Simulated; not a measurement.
# Deforming Tl2S

```xyz
3
Lattice="4.0500 0.0000 0.0000 -2.0250 3.5074 0.0000 0.0000 0.0000 6.0633" Properties=species:S:1:pos:R:3 pbc="T T T"
Tl    0.0000    2.3383    4.4008
Tl    2.0250    1.1691    1.6626
S     0.0000    0.0000    0.0000
```

Atoms are numbered in the order listed.

The cell is COD entry 9012278, which may be a prediction rather than a measurement; nothing was relaxed.

Spin–orbit coupling is left out, though it moves levels of the heavy atoms by tenths of an eV or more.

These are results of an electronic-structure code, DFT, LDA, all-electron PAW with datasets made for the crystal, scalar-relativistic, not measurements.

Settings: a Γ-centred 8×8×5 k mesh, Fermi–Dirac smearing of 0.01 eV, cutoff 260 eV (chosen by the program for this cell), no spin polarisation.

The unchanged cell is at -0.93 GPa.

In a metal, stresses and small energies carry noise from the k mesh.

x, y and z are the Cartesian axes of the cell as listed; fractional coordinates follow a strain, and an engineering shear is twice the off-diagonal strain component.

(1) One change gave: energy change under 1 meV/atom; stress change (xx, yy, zz, yz, xz, xy) -0.03, -0.02, 0.02, 0.04, -0.28, -0.40 GPa, compression positive; change of the force on Tl1 (0.019, -0.002, -0.007) eV/Å. Which change was it?
A. atom 2 (Tl) moved by (0.0212, 0.0212, 0.0000) Å
B. xy engineering shear strain of +3 %
C. xy engineering shear strain of -2 %

## Answers

(1) B. For xy engineering shear strain of -2 %: energy change under 1 meV/atom; stress change (xx, yy, zz, yz, xz, xy) -0.02, -0.02, 0.01, 0.03, 0.16, 0.25 GPa, compression positive; change of the force on Tl1 (-0.012, -0.001, -0.005) eV/Å. For atom 2 (Tl) moved by (0.0212, 0.0212, 0.0000) Å: energy change under 1 meV/atom; stress change (xx, yy, zz, yz, xz, xy) -0.02, 0.03, 0.01, -0.08, -0.07, -0.02 GPa, compression positive; change of the force on Tl2 (-0.028, -0.029, 0.002) eV/Å.

Run times: 4 timed runs behind this (inputs of 3 atoms) took 16 to 35 s of wall time each, on one thread of Intel Xeon Platinum 8488C (Sapphire Rapids), where recorded. Launch command: `dft run input.yaml --threads 1 --pin off --max-ram 3072MiB --backend cpu --events-out ev --progress --plain --runs-dir out`. Some hosts were shared, so the times are rough. The program was a development build.
